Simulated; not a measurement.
**Which start gave this state of Mn₃AgN?**

We look at Mn₃AgN: an experimental structure (space group Pm-3m), with 5 atoms per cell. The computed pressure is over 10 GPa in size, so the cell is far from the computed equilibrium volume (the chosen U may not suit it). Source: COD entry 1509463; the sample's temperature and pressure aren't taken into account, and it need not be the stable phase.

```
CELL_PARAMETERS angstrom
4.01950 0.00000 0.00000
0.00000 4.01950 0.00000
0.00000 0.00000 4.01950
ATOMIC_POSITIONS crystal
Ag 0.00000 0.00000 0.00000
N 0.50000 0.50000 0.50000
Mn 0.00000 0.50000 0.50000
Mn 0.50000 0.00000 0.50000
Mn 0.50000 0.50000 0.00000
```

Site labels below count the atoms in this order, from 1.

Computed with an electronic-structure code, DFT, PBE+U, PAW, plane waves, scalar-relativistic.

```json
{"Hubbard term (Dudarev form)": "U − J = 4.5 eV on Mn d, on Löwdin-orthonormalised all-electron atomic orbitals", "Plane-wave cutoff": "420 eV", "k-point mesh": "5×5×5 (Γ-centred)", "Occupations": "Fermi–Dirac smearing, 0.05 eV"}
```

Moments by site are taken inside atomic spheres; the rest lies between them.

A static U favours moments and orbital order; the result depends on U and need not be the measured state.

In a plain SCF nothing is tried after convergence. The default search lets the program follow hints of a lower state (another filling of open shells, a soft direction), where it sees any. With a search on, the program may also reshape the start on open shells. Ends within 0.2 meV/atom and 0.1 μB count as one state.

One run gave this history:

```csv
iteration,Harris–Foulkes energy + 19659 (eV),largest residual (eV),M (μB),absolute moment (μB)
1,0.6517,1.54e+01,4.40,4.75
2,1.3359,9.99e-01,4.07,4.85
3,1.1536,7.10e-01,3.93,5.03
4,0.9982,3.01e-01,3.48,5.38
5,0.6309,6.19e-01,2.97,5.84
6,0.1952,6.56e-01,2.67,6.15
9,-1.6522,8.85e-01,1.01,7.87
13,-1.3546,6.05e-01,1.55,7.39
17,-1.6590,6.16e-01,1.42,7.59
21,-1.1180,1.36e-01,3.86,6.07
25,-1.2289,7.18e-02,3.59,6.10
28,-1.6839,9.58e-02,3.01,6.75
32,-1.5882,4.81e-02,3.34,6.50
36,-1.5941,4.32e-02,3.19,6.58
40,-1.8400,7.94e-02,4.09,6.56
44,-2.0440,4.40e-01,4.08,6.79
48,-2.8546,5.30e-03,5.66,7.48
52,-2.8544,7.53e-09,5.67,7.48
```

It ended magnetic with very unequal moments on like atoms, site moments Mn3 3.64, Mn4 0.67, Mn5 0.67 μB, total 5.67 μB per cell, no gap on the k-mesh.

Problem. These set-ups ended in different states. Which one gave the run above?
A. parallel moments, default search for lower states [Mn3 4.50, Mn4 4.50, Mn5 4.50 μB]
B. a moment on one site alone, plain SCF [Mn3 4.50 μB]
C. opposed moments ++-, plain SCF [Mn3 4.50, Mn4 4.50, Mn5 -4.50 μB]

Solution. B. The others ended as follows, with energies against this run: “opposed moments ++-, plain SCF” ferrimagnetic, -713 meV/atom; “parallel moments, default search for lower states” ferromagnetic, -635 meV/atom.

Timing: 3 timed runs behind this (inputs of 5 atoms) took 4.1 to 28 s of wall time each, on 2 threads (processor not recorded). The program was a development build.
